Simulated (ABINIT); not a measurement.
Input of an ABINIT 10.8.3 (patched build) run:

File run.abi:

```
pp_dirpath "./"
pseudos "Se.GGA_PBE-JTH.xml, Be.GGA_PBE-JTH.xml"

structure "poscar:POSCAR"
natom 2

ecut 19.0
pawecutdg 38.0

kptopt 1
ngkpt 9 9 9
nshiftk 1
shiftk 0.0 0.0 0.0

ixc 11

nband 9
occopt 3
tsmear 0.05 eV

nstep 100
tolvrs 1.0e-9

iomode 3
prtwf 0
prtden 0
prteig 0
prtebands 0
```

The input POSCAR:

```
BeSe
1.0
    0.0000000000      2.5350000000      2.5350000000
    2.5350000000      0.0000000000      2.5350000000
    2.5350000000      2.5350000000      0.0000000000
Se Be
1 1
Direct
    0.7500000000      0.7500000000      0.7500000000  Se
    0.0000000000      0.0000000000      0.0000000000  Be
```

Potentials or basis: JTH PAW PBE v2.0.

Command:

```bash
$ abinit run.abi > log 2>&1
```

Task: Estimate the pressure.

Result: 5.4 GPa.

Task: Estimate the band gap on the k mesh.

Result: 2.61 eV, indirect (least direct gap 4.71 eV).

Caveat: an odd mesh through Γ misses points on the zone boundary, where band edges often lie. As with any semilocal functional, this PBE gap is likely too small.

Timing: the PBE single point behind this (2 atoms in its input) took 11 s of wall time on one thread of Arm Neoverse V1. The host was shared with other jobs, which can slow a run.
